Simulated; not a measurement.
## Compressing NiPt₃: a fit and a missing row

NiPt₃, Pm-3m, a = 3.824 Å. The structure is a Materials Project entry; whether it is the stable form wasn't checked. The program: PBEsol, PAW, 420 eV, Γ-centred 12×12×12 mesh on 4 atoms, Gaussian smearing 0.10 eV; collinear spin, largest moment 0.6 μB. Symmetry fixes shape and atoms, so the cell is only scaled; pressure is positive in compression.

| V (Å³/atom) | P (GPa) |
| --- | --- |
| 12.302 | 48.50 |
| 12.722 | 32.82 |
| 13.141 | 19.80 |
| 13.560 | ? |
| 13.980 | 0.03 |
| 14.399 | -7.38 |
| 14.818 | -13.50 |
| 15.378 | -19.99 |

Task: Take V0 = 13.980 Å³/atom, count pressures from its P0 = 0.03 GPa, fit the third-order Birch–Murnaghan form to the other rows, and predict the missing pressure.

Result: With the Eulerian strain f = ½[(V0/V)^(2/3) − 1] and y = (P − P0)/[3f(1 + 2f)^(5/2)], the form is the line y = B0 + 1.5 B0 (B0′ − 4) f. Rows (f, y): 0.04449, 293.5; 0.03244, 287.9; 0.02106, 282.2; -0.00975, 266.1; -0.01903, 261.1; -0.03078, 254.1. Means f = 0.006405, y = 274.15; Σ(Δf)² = 0.004634, ΣΔfΔy = 2.420; the slope is their ratio. y = 270.8 + 522.4 f GPa, so B0 = 270.8 GPa and B0′ = 4 + 2 × (522.4)/(3 × 270.8) = 5.29. At V = 13.560, f = 0.01027, y = 276.17 and P = 8.98 GPa. The run gave 8.99 GPa, so the fit is 0.01 GPa too low, within the rms miss on the fitted rows (0.05 GPa). Note that the largest moment runs from 0.52 to 0.75 μB along the series.

The largest moment runs from 0.52 to 0.75 μB along the series, so B0 and B0′ hold the change of the moment too.

Spin–orbit coupling is left out, which can shift energies with elements as heavy as these.

Wall time of the runs with 4 atoms in the input, where recorded: PBEsol single point (7 runs), 16 to 23 s each; PBEsol cell relaxation, 84 s. They ran on one thread of Intel Xeon 6975P-C (Granite Rapids). Launch command: `dft run input.yaml --threads 1 --pin off --max-ram 2560MiB --backend cpu --events-out ev --progress --plain --runs-dir out`. The times give a sense of scale, and aren't a controlled comparison. The hosts were shared, so the times are rough. The program was a development build.
